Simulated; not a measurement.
**Rb$_{3}$Sb$_{2}$Au$_{3}$, a database entry at a rescaled volume**

```
Rb Au Sb
1.0
     3.24672    5.62348    0.00000
    -3.24672    5.62348    0.00000
    -3.24672    1.87449    7.28660
Rb Au Sb
3 3 2
Direct
  0.50000 0.00000 0.50000
  0.08130 0.83740 0.24390
  0.91870 0.16260 0.75610
  0.50000 0.50000 0.00000
  0.00000 0.50000 0.00000
  0.50000 0.00000 0.00000
  0.24710 0.50580 0.74130
  0.75290 0.49420 0.25870
```

Single point with r2SCAN, no spin polarisation. Cutoff 500 eV, PAW datasets, 5×5×5 Γ-centred k mesh, fermi-dirac filling (width 0.0263 eV).

Question: Which element gives electrons and which takes them?

Answer: Bader charges in e: Rb +0.76 to +0.80, Sb -0.36, Au -0.53. In the mean Rb gives up most and Au takes most.

Question: Describe some of the short contacts.

Answer: Au–Sb at 2.66 Å: least valence density 0.46 e/Å³ and ELF 0.45 there. Rb–Rb at 3.55 Å: least valence density 0.04 e/Å³ and ELF 0.01 there, so no covalent bond. Rb–Sb at 3.62 Å: least valence density 0.07 e/Å³ and ELF 0.06 there, a closed-shell (ionic or weak) contact. Both are smooth PAW fields, read partly inside the augmentation spheres.

Question: What does the stress say?

Answer: The pressure is 0.4 GPa (compression positive), so with the atoms held at these fractions the cell is close to zero pressure.

Question: Where is the largest force?

Answer: The largest is on Sb7 (and as large on other atoms): 0.15 eV/Å, components (0.00, 0.00, -0.15). It makes 135° with the line to a nearest neighbour, Au4 at 2.66 Å, pointing away from it.

Question: What is the band gap?

Answer: The gap on the k mesh is 1.41 eV; the mesh may miss the band edges, so the true gap of this level can be smaller.

Origin: a database entry at a rescaled volume. Caveats: an odd or shifted mesh can miss the band edges, so this level's true gap may be smaller; no spin-orbit coupling, which can shift this gap by tenths of an eV.

The run behind this (8 atoms in its input) took 1.9 min on one thread (processor not recorded). The program was a development build.
